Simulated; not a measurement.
# Debugging a calculation of Na3Hg

Someone meant to compute Na3Hg with PBE, plane waves and PAW and wrote this input.

```yaml
crystal:
  lattice:
    - [1.4223848704, 0.8212142878, 2.3288361386]
    - [-1.4223848704, 0.8212142878, 2.3288361386]
    - [0.0, -1.6424285756, 2.3288361386]
  atoms:
    - { symbol: Na, position: [0.5, 0.5, 0.5] }
    - { symbol: Na, position: [0.25036558, 0.25036558, 0.25036558] }
    - { symbol: Na, position: [0.74963442, 0.74963442, 0.74963442] }
    - { symbol: Hg, position: [0.0, 0.0, 0.0] }
basis:
  ecutwfc: 420
kpoints:
  mp_grid: { grid: [9, 9, 9] }
hamiltonian:
  xc: pbe
scf:
  occupations: { method: gaussian, width: 0.1 }
output:
  forces: true
  stress: true
  eigenvalues: true
```

From the log (HF is the Harris–Foulkes energy, dr2 the density residual in eV):

```text
Pseudopotential: Na, paw, valence charge 9, recommended cutoff 420 eV (normal)
Pseudopotential: Hg, paw, valence charge 20, recommended cutoff 420 eV (normal)
Crystal: 4 atoms, lattice volume = 16.322 Å³
Basis set: ecut = 420 eV, 331 PW (Γ), exchange–correlation on 40×40×40 points (8 copies of the dense FFT grid, shifted against one another)
Bands: 29, of which v1, the nominal top of the filled ones, is band 24 counted from 1 (23 counted from 0)
Symmetry: 12 space group operations
Space group: R-3m (ITA 166), of the structure as read, at distance tolerance 2.5e-5 Å
k-points: 85 of 729
Initial density: superposition of atomic densities, corrected by the library's trained network
SCF iter   1: HF=-18157.980457 eV  Δρ=3.06e-1  dr2=6.82e0
SCF iter   2: HF=-18158.841352 eV  Δρ=1.94e-1  dr2=3.02e0
SCF iter   3: HF=-18158.962418 eV  Δρ=4.01e-2  dr2=2.11e-1
SCF iter   4: HF=-18158.874846 eV  Δρ=9.31e-3  dr2=8.75e-3
SCF iter   5: HF=-18158.874363 eV  Δρ=1.35e-3  dr2=2.14e-4
SCF iter   6: HF=-18158.874292 eV  Δρ=4.82e-4  dr2=1.60e-5
SCF iter   7: HF=-18158.874342 eV  Δρ=1.39e-4  dr2=1.70e-6
SCF iter   8: F=-18158.874341 eV  HF=-18158.874341 eV  Δρ=2.60e-5  dr2=4.64e-8
SCF 1 converged in 8 iterations: F = -18158.874341 eV  dr2 = 4.64e-8
SCF converged after 8 iterations
Free energy (F): -18158.874341 eV
E sigma→0 (E₀):  -18158.868996 eV
Entropy (-TS):   -0.010691 eV (-2.673 meV/atom)
Fermi energy:    57.280783 eV
--- Forces (eV/Å), atoms counted from 1 ---
  atom   1  Na    -0.00000000     0.00000000     0.00000000
  atom   2  Na    -0.00000000    -0.00000000    -0.29932217
  atom   3  Na     0.00000000     0.00000000     0.29932217
  atom   4  Hg     0.00000000    -0.00000000    -0.00000000
--- Stress (GPa, compression-positive) ---
     2237.824200      -0.000000       0.000000
       -0.000000    2237.824200       0.000000
        0.000000       0.000000    2230.094958
  P = ⅓ Tr σ = 2235.2478 GPa (22352.478 kbar)
```

Problem. Which fault does the input hold?
A. One k-point for a metal
B. Lattice vectors converted from bohr twice
C. No empty bands beside a smearing
D. No spin polarisation on a magnet
E. An unconverged density accepted at the iteration limit

Solution. B. Every length is 0.529 of its true value, so the cell is crushed to 15 % of its volume. The cure is the vectors in angstrom.

Mended input, as a difference:

```diff
 crystal:
   lattice:
-    - [1.4223848704, 0.8212142878, 2.3288361386]
-    - [-1.4223848704, 0.8212142878, 2.3288361386]
-    - [0.0, -1.6424285756, 2.3288361386]
+    - [2.6879189201, 1.5518707121, 4.4008642451]
+    - [-2.6879189201, 1.5518707121, 4.4008642451]
+    - [0.0, -3.1037414242, 4.4008642451]
```

With the mended input the run converges and gives a pressure of 0.76 GPa, no gap. The faulty run's energy lay 28.60 eV per atom higher.

Of two timed runs behind this (PBE single point; inputs of 4 atoms), the shorter needed 1.9 s of wall time and the longer 7.2 s, on 2 threads (processor not recorded). The program was a development build.
